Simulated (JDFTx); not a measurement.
SnS2 (Berndtite-2T) under changes of volume

One of the cells (22.432 Å³/atom); the others are scaled copies at fixed shape and fractional positions:

```
CELL_PARAMETERS angstrom
3.63900 0.00000 0.00000
-1.81950 3.15147 0.00000
0.00000 0.00000 5.86800
ATOMIC_POSITIONS crystal
Sn 0.00000 0.00000 0.00000
S 0.66667 0.33333 0.75000
S 0.33333 0.66667 0.25000
```

| Item | Value |
| --- | --- |
| Program | JDFTx 1.7.0 (patched build) |
| Functional | PBE |
| Potentials or basis | PseudoDojo-SR-PBE-0.5-standard |
| Cutoff | 980 eV |
| Density cutoff | 3918 eV |
| k mesh | 8 × 8 × 5 |
| Occupations | fermi-dirac, width 0.05 eV |
| Spin | no spin polarisation |

```csv
volume (Å³/atom),energy over the lowest point (meV/atom),pressure (GPa),gap on the mesh (eV),largest force (eV/Å)
21.086,81.85,11.1,1.58,0.979
21.535,54.12,8.7,1.53,0.729
21.983,32.85,6.5,1.49,0.499
22.432,?,?,?,?
22.880,7.09,2.8,1.40,0.094
23.329,1.46,1.2,1.36,0.085
23.778,0.00,-0.2,1.32,0.249
```

Q: What does the run at 22.432 Å³/atom give?

A: Energy over the lowest point 17.37 meV/atom; pressure 4.6 GPa; gap on the mesh 1.44 eV; largest force 0.288 eV/Å.

Worked out: A Birch-Murnaghan fit of order 3 (a polynomial in V^(-2/3)) to the other rows has its minimum at 23.72 Å³/atom with B0 = V·E''(V) = 72 GPa and B' = 4.7 at fixed shape and positions, which overstates the stiffness. It gives 17.37 meV/atom at 22.432 Å³/atom, against the run's 17.37, and -dE/dV = 4.6 GPa, against 4.6. A straight line through the other rows of the gap, of slope -2.16 eV per unit of ln V, gives 1.44 eV, against the run's 1.44.

Energies are extrapolated to zero smearing.

Caveats: the empty levels aren't tightly converged; forces may be off by hundredths of an eV/Å; spin-orbit coupling is left out, which moves the levels of the heavy elements; an odd mesh through Γ misses points on the zone boundary, where band edges often lie; this functional lacks dispersion, which binds the layers, so the pressure and a relaxed spacing across them are unreliable.

Time and hardware: 7 timed runs behind this (PBE equation of state; inputs of 3 atoms) needed 2.1 to 3 min of wall time each (median 2.2 min), on one thread of Arm Neoverse V2. Launch command: `jdftx -c 1 -i SnS2.in -o SnS2.out`. The hosts were shared with other jobs.
